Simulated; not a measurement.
**Ti (Titanium): a relaxation**

Aim: a sound relaxation of Ti (Titanium). The structure is shown as the input types it.

Method: DFT, PBEsol, PAW with the program's default frozen-core files, scalar-relativistic; relaxation of cell and atoms.

1 further run of the same task is left out (set aside as unsound or not needed).

## 1. Starting point

Symmetry: P6_3/mmc, No. 194, hexagonal system. Conventional cell: a = 2.950 Å, b = 2.950 Å, c = 4.680 Å, α = 90.00°, β = 90.00°, γ = 120.00°. Ti (site symmetry -6m2) has 12 Ti at 2.89 to 2.95 Å as nearest neighbours.

Structure file:

```xyz
2
Lattice="2.9500 0.0000 0.0000 -1.4750 2.5548 0.0000 0.0000 0.0000 4.6800" Properties=species:S:1:pos:R:3 pbc="T T T"
Ti    0.0000    1.7032    1.1700
Ti    1.4750    0.8516    3.5100
```

## 2. Input and run

File input.yaml:

```yaml
crystal:
  lattice:
    - [2.95000000002, 0.0, 0.0]
    - [-1.47500000001, 2.55477494118, 0.0]
    - [0.0, 0.0, 4.68]
  atoms:
    - { symbol: Ti, position: [0.333333333333, 0.666666666667, 0.25] }
    - { symbol: Ti, position: [0.666666666667, 0.333333333333, 0.75] }
kpoints:
  mp_grid: { grid: [18, 18, 10] }
scf:
  occupations: { method: fermi_dirac, width: 0.08 }
  max_iter: 50
hamiltonian:
  xc: pbesol
  pseudopotentials: { kind: paw }
relax:
  f_tol: 0.002
  max_steps: 80
  cell: {}
output:
  forces: true
  stres: true
```

On the command line:

```
> dft run input.yaml --threads 1 --pin off --max-ram 2048MiB --backend cpu --events-out ev --progress --plain --runs-dir out
```

Q: Will this input give a usable result? If not, why, and what should change?

The run ended at the input check. The line that matters: «line 23 column 3: unknown field `stres`, expected one of write_density, write_potential, write_potential_components, volumetric_format, ...»

The suspect setting: output.stres is true. The parser met a name that isn't among its keywords: a slip in spelling.

Remedy: correct the name of the key.
